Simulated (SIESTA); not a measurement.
Runs of SIESTA 5.4.2 on InAs. It takes space group F-43m (No. 216, cubic). The conventional cell has a = 6.036 Å, b = 6.036 Å, c = 6.036 Å, α = 90.00°, β = 90.00°, γ = 90.00°. Around In (site symmetry -43m) lie 4 As at 2.61 Å. Around As (site symmetry -43m) lie 4 In at 2.61 Å. 

```tsv
task	level	potentials or basis	spin	cell	k mesh	optimiser	force tolerance	stress tolerance (GPa)	displacement	polarization grid	grid cutoff	energy shift	gap on the mesh (eV)	pressure (GPa)	moment (μB)
relaxation of cell and atoms	PBEsol	PseudoDojo 0.4 standard (PBEsol files), TZP (energy shift 0.002 Ry; radii capped at 9.5 bohr)	off	relaxed	6 × 6 × 6	Broyden	0.01 eV/Å	0.05	-	-	750 Ry	0.002 Ry	none	0.0	-
band structure	optB88-vdW	PseudoDojo 0.4 standard (PBE files), DZP (energy shift 0.002 Ry; radii capped at 9.5 bohr)	off	as given	8 × 8 × 8	-	-	-	-	-	500 Ry	0.002 Ry	none	4.8	-
band structure	LDA	PseudoDojo 0.4 standard (PBE files, fully relativistic), DZP (energy shift 0.002 Ry; radii capped at 9.5 bohr)	non-collinear, zero start, SOC	as given	6 × 6 × 6	-	-	-	-	-	500 Ry	0.002 Ry	none	(a)	0.00
electrostatic potential	APBE	PseudoDojo 0.4 standard (PBE files, fully relativistic), SZP (energy shift 0.01 Ry)	non-collinear, random start, SOC	atoms moved at random, drawn with an rms of 0.05 Å	6 × 6 × 6	-	-	-	-	-	500 Ry	0.01 Ry	0.05	-	0.00
```

Alike in all rows: smearing fermi-dirac 0.05 eV.

**Question.** Fill in the values left out.

**Answer.** (a) 0.3.

Caveats: the basis of atomic orbitals isn't converged, which shifts pressures, moduli and gaps; semicore shells carry a single zeta, which can move pressures by several GPa and volumes by a few percent (some runs); the potentials were made for another functional, which shifts forces and pressure (some runs); spin-orbit coupling is left out, which moves the levels of the heavy elements (some runs); with moments that point in different directions the gradient correction is approximate, so stress is left out (some runs).

A k mesh can miss the band edges, and rows without SOC leave out spin-orbit coupling on As, In.

A gap of «none» marks a metal or a gap under the smearing width.

Run times: 4 timed runs behind this (inputs of 2 atoms) needed 38 s to 3.2 min of wall time each, on one thread of Arm Neoverse V1 or Arm Neoverse V2. For example: optB88-vdW band structure, 56 s; LDA band structure with spin-orbit coupling, 98 s; PBEsol cell relaxation, 3.2 min. Launch command of the longest: `siesta InAs.fdf > InAs.out 2>&1`. The times give a sense of scale, and aren't a controlled comparison. The hosts were shared with other jobs, which can slow a run.
